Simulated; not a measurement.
DyN: relaxation of cell and atoms with HSEsol

The system is DyN.

```
Dy N
1.0
     0.00000    2.45250    2.45250
     2.45250    0.00000    2.45250
     2.45250    2.45250    0.00000
Dy N
1 1
Direct
  0.00000 0.00000 0.00000
  0.50000 0.50000 0.50000
```

* Program: an electronic-structure code
* Task: relaxation of cell and atoms
* Functional: HSEsol
* Potentials or basis: built-in PAW
* Cutoff: 420 eV (not typed: the program's choice for these potentials)
* k mesh: 5 × 5 × 5
* Occupations: fermi-dirac, width 0.05 eV
* Spin: collinear spin, ferromagnetic start
* Starting moments: [5.0, 0.0] μB

```yaml
Relaxed_volume: 13.57 Å³/atom
Relaxed_cell: a = 3.373 Å, b = 3.373 Å, c = 3.373 Å, α = 60.00°, β = 60.00°, γ = 60.00°
Space_group_after_relaxing_to_0.05_Å: Fm-3m (No. 225)
Energy_gained_by_relaxing: 51.6 meV/atom
Ionic_steps: 7
Pressure_after_relaxing: 0.0 GPa
Band_gap_on_the_k_mesh: none (metal or under the smearing width)
Net_moment: 5.10 μB per cell
Absolute_moment: 5.27 μB per cell
Site_moments: Dy +5.14; N +0.03 μB
```

Step by step:
| step | energy change (eV) | largest force (eV/Å) | volume (Å³) |
| --- | --- | --- | --- |
| 1 | 0.0000 | 0.0000 | 29.50 |
| 2 | -0.0380 | 0.0000 | 25.44 |
| 3 | -0.1040 | 0.0000 | 27.41 |
| 4 | -0.1058 | 0.0000 | 27.16 |
| 5 | -0.1032 | 0.0000 | 27.16 |
| 6 | -0.1033 | 0.0000 | 27.13 |
| 7 | -0.1033 | 0.0000 | 27.13 |

Final structure:
```
Dy N
1.0
     0.00000    2.38495    2.38495
     2.38495    0.00000    2.38495
     2.38495    2.38495    0.00000
Dy N
1 1
Direct
  0.00000 0.00000 0.00000
  0.50000 0.50000 0.50000
```

Levels at points of the mesh, in eV from the Fermi level:
Spin up:
```tsv
k point	band 11	band 12	band 13	band 14	band 15	band 16	band 17
(0.00, 0.00, 0.00)	-9.30	-8.42	-1.92	-1.92	-1.92	1.97	1.97
```
Spin down:
```csv
k point,band 7,band 8,band 9,band 10,band 11,band 12,band 13,band 14
"(0.00, 0.00, 0.00)",-3.08,-3.08,-3.08,1.51,1.51,1.51,2.30,2.30
```

It took 2.6 min on 2 threads of Arm Neoverse V1, on a shared host, peak memory 0.73 GiB.

Caveat: the k mesh is coarse (spacing up to 0.44 Å⁻¹), so the values aren't converged, least of all with exact exchange; the magnetic or orbital state may not be the lowest; the plane-wave basis is chosen anew once the cell has moved, so the energies of steps on either side of that aren't comparable; spin-orbit coupling is left out, which moves the levels of the heavy elements; the PAW data sets come from PBE, with cores solved anew for the run's functional, which leaves a small shift of forces and pressure. The state reached can hang on the start; a lower one may exist.
